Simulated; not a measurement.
# How the vibrations of VRu change with volume

Method: DFT LDA, scalar-relativistic, plane waves, PAW. Plane waves to 420 eV; Γ-centred k mesh 14×14×14; Fermi-Dirac smearing of 0.15 eV. No spin polarisation. Phonons by linear response, acoustic sum rule imposed.

Relaxed structure:
```
V Ru
1.0
     2.95136    0.00000    0.00000
     0.00000    2.95136    0.00000
     0.00000    0.00000    2.95136
V Ru
1 1
Direct
  0.50000 0.50000 0.50000
  0.00000 0.00000 0.00000
```

In a metal, frequencies depend on the k mesh and the smearing, soft modes most.

Cells at 0.98 and 1.02 times the equilibrium volume were relaxed in shape and atoms as far as symmetry leaves them free; γ = −d ln ν / d ln V, modes matched by rank.

(1) Give the optical frequencies at Γ (cm⁻¹) at the three volumes and the mode Grüneisen parameters.

(2) What pressures hold the two strained cells, and what bulk modulus follows?

Results:

(1)
```
0.98 V    V  1.02 V     γ  degeneracy
   139  125     110  5.91           3
```

(2) 6.06 GPa at 0.98 V and -5.44 GPa at 1.02 V, so B = −dP/d ln V ≈ 287 GPa.

Wall time of the runs, where recorded: LDA single point (2 runs, 2 atoms), 3 to 4.2 s each; LDA cell relaxation (2 atoms), 14 s; LDA phonon run (3 runs), 44 to 46 s each. They ran on one thread of Arm Neoverse V1. The times give a sense of scale, and aren't a controlled comparison. The hosts were shared with other jobs. The program was a development build.
